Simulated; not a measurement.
KNiF3:

```
CELL_PARAMETERS angstrom
4.00000 0.00000 0.00000
0.00000 4.00000 0.00000
0.00000 0.00000 4.00000
ATOMIC_POSITIONS crystal
Ni 0.50000 0.50000 0.50000
K 0.00000 0.00000 0.00000
F 0.50000 0.00000 0.50000
F 0.00000 0.50000 0.50000
F 0.50000 0.50000 0.00000
```

Base run:

```yaml
Program: an electronic-structure code
Functional: PBE0
Potentials_or_basis: built-in PAW
Cutoff: "420 eV (not typed: the program's choice for these potentials)"
k_mesh: 6 × 6 × 6
Occupations: fermi-dirac, width 0.05 eV
Spin: collinear spin, ferromagnetic start
Starting_moments: "[1.0, 0.0, 0.0, 0.0, 0.0] μB"
```

Its results: band gap on the k mesh 6.02 eV, indirect (least direct gap 6.28 eV); pressure 2.3 GPa; net moment 2.00 μB per cell; site moments Ni +1.78; K -0.00; F +0.06 μB.

Question: The run is repeated on the same cell with these changes: functional from PBE0 to HSE06. What comes out?

Answer: Band gap on the k mesh 5.22 eV, indirect (least direct gap 5.49 eV); pressure 2.5 GPa; net moment 2.00 μB per cell; site moments Ni +1.78; K -0.00; F +0.06 μB.

Caveats: the magnetic or orbital state may not be the lowest; a cell with one magnetic atom can't hold antiferromagnetic order, which such compounds often take; the PAW data sets come from PBE, with cores solved anew for the run's functional, which leaves a small shift of forces and pressure; the thresholds are loose for stress.

Wall times with 5 atoms in the input: PBE0 band structure, 2.5 min; HSE06 band structure, 2.6 min. They ran on one NVIDIA H100 GPU, with 2 threads of AMD EPYC 7R13 (Zen 3). The times give a sense of scale, and aren't a controlled comparison. The hosts were shared with other jobs. The program was a development build.
